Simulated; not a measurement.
## CaSb2O6: relaxation

The command:

```bash
dft run input.yaml --threads 2 --pin off --max-ram 3584MiB --backend cpu --events-out ev --progress --plain --runs-dir out
```

The input file (plane waves):

```yaml
crystal:
  lattice:
    - [5.301413, 0.0, 0.0]
    - [-2.650707, 4.591163, 0.0]
    - [0.0, 0.0, 5.080475]
  atoms:
    - { symbol: Ca, position: [0.0, 0.0, 0.0] }
    - { symbol: Sb, position: [0.33333, 0.66667, 0.5] }
    - { symbol: Sb, position: [0.66667, 0.33333, 0.5] }
    - { symbol: O, position: [0.373, 0.0, 0.2899] }
    - { symbol: O, position: [0.0, 0.373, 0.2899] }
    - { symbol: O, position: [0.627, 0.627, 0.2899] }
    - { symbol: O, position: [0.0, 0.627, 0.7101] }
    - { symbol: O, position: [0.627, 0.0, 0.7101] }
    - { symbol: O, position: [0.373, 0.373, 0.7101] }
  symmetry: { tolerance: 0.0003 }
kpoints:
  mp_grid: { grid: [6, 6, 5], shift: [0, 0, 0] }
magnetization:
  spin_polarized: false
scf:
  occupations: { method: fermi_dirac }
  lower_state_search: "off"
hamiltonian:
  pseudopotentials: { kind: paw }
  xc: r2scan
basis:
  ecutwfc: 500
  fft_grid_basis: typed
relax:
  max_steps: 80
  cell: { p_target: 0.0 }
output:
  forces: true
  stress: true
  eigenvalues: true
  bader: true
  populations: true
  elf: true
  write_potential: true
  volumetric_format: npy
  dos:
    e_range: [-12, 8]
    de: 0.05
    projected: { site_lists: { Ca: [Ca], O: [O], Sb: [Sb] } }
  write_density: true
checkpoint:
  read: saved_state
```

Origin of the cell: a database entry, scaled a little.

The smearing width isn't typed, so it takes its default of 0.1 eV.

The saved state is a converged single point of the same cell.

Steps («new basis» is an SCF on plane waves selected anew at the same cell):

```tsv
step	ΔF (meV/atom)	max force component (eV/Å)	P (GPa)	volume (Å³)	SCF iterations	step was
1	0.0	0.625	-0.13	123.66	5	accepted
2	-4.6	0.359	1.86	118.08	6	accepted
3	-10.6	0.038	-0.08	120.60	7	accepted
4	-10.7	0.017	-0.04	120.49	5	accepted
5	-10.7	0.000	0.00	120.40	6	accepted
6	-10.6	0.000	0.01	120.40	5	new basis
```

Step 1, with forces in eV/Å:

```xyz
9
Lattice="5.301 0.000 0.000 -2.651 4.591 0.000 0.000 0.000 5.080" Properties=species:S:1:pos:R:3:forces:R:3 pbc="T T T" step=1
Ca    0.000    0.000    0.000    0.000    0.000    0.000
Sb    0.000    3.061    2.540    0.000    0.000    0.000
Sb    2.651    1.530    2.540    0.000    0.000    0.000
O     1.977    0.000    1.473   -0.406    0.000   -0.625
O    -0.989    1.713    1.473    0.203   -0.352   -0.625
O     1.662    2.879    1.473    0.203    0.352   -0.625
O    -1.662    2.879    3.608   -0.203    0.352    0.625
O     3.324    0.000    3.608    0.406    0.000    0.625
O     0.989    1.713    3.608   -0.203   -0.352    0.625
```

Step 2, with forces in eV/Å:

```xyz
9
Lattice="5.195 0.000 0.000 -2.598 4.499 0.000 0.000 0.000 5.052" Properties=species:S:1:pos:R:3:forces:R:3 pbc="T T T" step=2
Ca    0.000    0.000    0.000    0.000    0.000    0.000
Sb    0.000    2.999    2.526    0.000    0.000    0.000
Sb    2.598    1.500    2.526    0.000    0.000    0.000
O     1.912    0.000    1.409    0.085    0.000    0.359
O    -0.956    1.656    1.409   -0.043    0.074    0.359
O     1.642    2.843    1.409   -0.043   -0.074    0.359
O    -1.642    2.843    3.643    0.043   -0.074   -0.359
O     3.283    0.000    3.643   -0.085    0.000   -0.359
O     0.956    1.656    3.643    0.043    0.074   -0.359
```

Step 3, with forces in eV/Å:

```xyz
9
Lattice="5.257 0.000 0.000 -2.628 4.553 0.000 0.000 0.000 5.039" Properties=species:S:1:pos:R:3:forces:R:3 pbc="T T T" step=3
Ca    0.000    0.000    0.000    0.000    0.000    0.000
Sb    0.000    3.035    2.520    0.000    0.000    0.000
Sb    2.628    1.518    2.520    0.000    0.000    0.000
O     1.941    0.000    1.426   -0.038    0.000    0.005
O    -0.970    1.681    1.426    0.019   -0.033    0.005
O     1.658    2.872    1.426    0.019    0.033    0.005
O    -1.658    2.872    3.613   -0.019    0.033   -0.005
O     3.316    0.000    3.613    0.038    0.000   -0.005
O     0.970    1.681    3.613   -0.019   -0.033   -0.005
```

Step 4, with forces in eV/Å:

```xyz
9
Lattice="5.257 0.000 0.000 -2.628 4.553 0.000 0.000 0.000 5.035" Properties=species:S:1:pos:R:3:forces:R:3 pbc="T T T" step=4
Ca    0.000    0.000    0.000    0.000    0.000    0.000
Sb    0.000    3.035    2.517    0.000    0.000    0.000
Sb    2.628    1.518    2.517    0.000    0.000    0.000
O     1.938    0.000    1.425   -0.017    0.000    0.004
O    -0.969    1.678    1.425    0.009   -0.015    0.004
O     1.659    2.874    1.425    0.009    0.015    0.004
O    -1.659    2.874    3.609   -0.009    0.015   -0.004
O     3.319    0.000    3.609    0.017    0.000   -0.004
O     0.969    1.678    3.609   -0.009   -0.015   -0.004
```

Step 6, with forces in eV/Å:

```xyz
9
Lattice="5.257 0.000 0.000 -2.628 4.553 0.000 0.000 0.000 5.031" Properties=species:S:1:pos:R:3:forces:R:3 pbc="T T T" step=6
Ca    0.000    0.000    0.000    0.000    0.000    0.000
Sb    0.000    3.035    2.515    0.000    0.000    0.000
Sb    2.628    1.518    2.515    0.000    0.000    0.000
O     1.936    0.000    1.425    0.000    0.000    0.000
O    -0.968    1.676    1.425    0.000    0.000    0.000
O     1.661    2.876    1.425    0.000    0.000    0.000
O    -1.661    2.876    3.606    0.000    0.000    0.000
O     3.321    0.000    3.606    0.000    0.000    0.000
O     0.968    1.676    3.606    0.000    0.000    0.000
```

- Free energy lowered by: 10.6 meV/atom
- Volume change: -2.63 %
- Final pressure: 0.01 GPa
- Relaxation steps listed: 6

Caveats: no spin-orbit coupling, though heavy elements are present; the relaxation held the start's symmetry, so the end may be a saddle point.

The run took 110 s of wall time on 2 CPU thread(s) of a shared host, from a saved density.
